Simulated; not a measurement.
Input of a run:

input.yaml

```yaml
crystal:
  lattice:
    - [0.0, 3.182, 3.182]
    - [3.182, 0.0, 3.182]
    - [3.182, 3.182, 0.0]
  atoms:
    - { symbol: Pt, position: [0.0, 0.0, 0.0] }
    - { symbol: In, position: [0.75, 0.75, 0.75] }
    - { symbol: In, position: [0.25, 0.25, 0.25] }
hamiltonian:
  xc: blyp
  pseudopotentials: { kind: paw }
kpoints:
  mp_grid: { grid: [7, 7, 7] }
scf:
  occupations: { method: fermi_dirac, width: 0.05 }
output:
  forces: true
  stress: true
  eigenvalues: true
  write_density: true
  write_potential: true
  elf: true
  volumetric_format: npy
relax:
  f_tol: 0.01
  max_steps: 40
  cell: { stress_tol: 0.05 }
```

Potentials or basis: built-in PAW.

Command:

```sh
$ dft run input.yaml --threads 2 --pin off --max-ram 5632MiB --backend cpu --events-out ev --progress --plain --runs-dir out
```

Estimate the space group after relaxing (to 0.05 Å).

Fm-3m (No. 225).

Estimate the band gap on the k mesh.

none (metal or under the smearing width).

What does it give for the relaxed cell?

a = 4.692 Å, b = 4.692 Å, c = 4.692 Å, α = 60.00°, β = 60.00°, γ = 60.00°.

Step by step:
```
step  energy change (eV)  largest force (eV/Å)  volume (Å³)
   1              0.0000                0.0000        64.44
   2             -0.2581                0.0000        74.33
   3             -0.2615                0.0000        73.51
   4             -0.2621                0.0000        73.04
   5             -0.2641                0.0000        73.04
```

Caveat: the plane-wave basis is chosen anew once the cell has moved, so the energies of steps on either side of that aren't comparable; the volume moved by +13 % from the deposited cell, more than functionals usually miss; the PAW data sets come from PBE, with cores solved anew for the run's functional, which leaves a small shift of forces and pressure. BLYP gives volumes clearly too large for solids.
